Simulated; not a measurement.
# Structures of YRh2: which is lowest?

Plane-wave DFT with scalar-relativistic PAW potentials, cutoff 420 eV, Γ-centred meshes chosen by cell and gap, Gaussian smearing with energies taken to zero width. Every cell was relaxed (cell and atoms) in a run of its own, within the symmetry of its start. Functional: PBE.

Relaxed structures (starts from databases or built by putting these elements on another compound's sites):
A. P6/mmm, 3 atoms in the computed cell, a = 4.445 Å, c = 3.297 Å; sites (symmetry × multiplicity) Y 6/mmm × 1, Rh -6m2 × 2; start: built
B. Fd-3m, 6 atoms in the computed cell, a = 7.546 Å; sites (symmetry × multiplicity) Y -43m × 8, Rh .-3m × 16; start: database

Rank them by energy. Could pressure change the order?

| structure | group | E − E(lowest) (meV/atom) | V (Å³/atom) | gap on mesh (eV) |
| --- | --- | --- | --- | --- |
| B | Fd-3m | 0.0 | 17.91 | 0.00 |
| A | P6/mmm | 250 | 18.80 | 0.00 |

B is lowest, 250 meV/atom under A. The lowest is also the densest of these, so pressure wouldn't bring one of the others in at first order. Other structures may lie lower than all of these, and vibrations aren't counted.

Of two timed runs behind this (PBE cell relaxation; inputs of 3 to 6 atoms), the shorter took 42 s of wall time and the longer 90 s, on one thread of Intel Xeon Platinum 8488C (Sapphire Rapids). The hosts were shared, so the times are rough. The program was a development build.
